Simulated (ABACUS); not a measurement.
## HfTe2 under changes of volume

One of the cells (32.358 Å³/atom); the others are scaled copies at fixed shape and fractional positions:

```
Hf Te
1.0
     3.99240    0.00000    0.00000
    -1.99620    3.45752    0.00000
     0.00000    0.00000    7.03236
Hf Te
1 2
Direct
  0.00000 0.00000 0.00000
  0.66667 0.33333 0.75270
  0.33333 0.66667 0.24730
```

The cell is a database's computed one.

* Program: ABACUS 3.10.1
* Functional: PBEsol
* Potentials or basis: PseudoDojo NC SR 0.4.1 PBEsol standard
* Cutoff: 1129 eV
* Density cutoff: 4517 eV
* Basis: plane waves
* k mesh: 8 × 8 × 4
* Occupations: fermi-dirac, width 0.05 eV
* Spin: no spin polarisation

```tsv
volume (Å³/atom)	energy over the lowest point (meV/atom)	pressure (GPa)	largest force (eV/Å)
30.416	5.19	2.0	0.682
31.063	0.00	0.5	0.435
31.711	0.35	-0.8	0.206
32.358	5.72	-1.9	0.004
33.005	15.63	-3.0	0.199
33.652	?	?	?
34.299	47.21	-4.8	0.552
```

What does the run at 33.652 Å³/atom give?

Energy over the lowest point 29.60 meV/atom; pressure -3.9 GPa; largest force 0.382 eV/Å.

Worked out: A Birch-Murnaghan fit of order 3 (a polynomial in V^(-2/3)) to the other rows has its minimum at 31.34 Å³/atom with B0 = V·E''(V) = 64 GPa and B' = 4.1 at fixed shape and positions, which overstates the stiffness. It gives 29.58 meV/atom at 33.652 Å³/atom, against the run's 29.60, and -dE/dV = -3.9 GPa, against -3.9.

Energies are extrapolated to zero smearing.

Caveats: this functional lacks dispersion, which binds the layers, so the pressure and a relaxed spacing across them are unreliable.

Cost: 7 timed runs behind this (PBEsol equation of state; inputs of 3 atoms) took 28 to 46 s of wall time each (median 35 s), on 4 MPI ranks of AMD EPYC 7R43 (Zen 3). Launch command: `OMP_NUM_THREADS=1 mpirun -np 4 abacus > log`. The hosts were shared with other jobs, which can slow a run.
